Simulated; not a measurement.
## What DFT gives for NaBiF6

```xyz
8
Lattice="5.4578 0.0000 0.0000 -2.7289 4.7266 0.0000 0.0000 -3.1511 5.0439" Properties=species:S:1:pos:R:3 pbc="T T T"
Bi    0.0000    0.0000    0.0000
Na    2.7289   -1.5755    2.5219
F     1.5937    0.2552    1.2105
F    -1.0179    1.2525    1.2105
F     2.1531    3.2188    1.2105
F     1.1352    1.3203    3.8334
F     3.7468    0.3230    3.8334
F     0.5758   -1.6433    3.8334
```

Level: r2SCAN, no spin polarisation; 500 eV; 6×6×6 Γ-centred mesh; fermi-dirac occupations (width 0.1 eV); the program, fixed geometry.

Metal or insulator? Give the gap.

The gap is 3.63 eV, indirect (the least direct gap found is 3.71 eV). A semilocal functional usually gives too small a gap.

What does the stress say?

The pressure is -2.4 GPa (compression positive), so with the atoms held at these fractions the cell would first shrink.

What is the character of the valence top and the conduction bottom?

Within 0.7 eV of the edges, the states project mainly on F p (99 %) below the gap and on F p (56 %) and Bi s (37 %) above it.

Where is the largest force?

The largest is on F5 (and as large on other atoms): 0.37 eV/Å, components (-0.26, 0.14, -0.23). It makes 63° with the line to a nearest neighbour, Bi1 at 2.02 Å.

Origin: a database entry at a rescaled volume. 

Time and hardware: the run behind this (8 atoms in its input) needed 67 s of wall time on one thread (processor not recorded). The program was a development build.
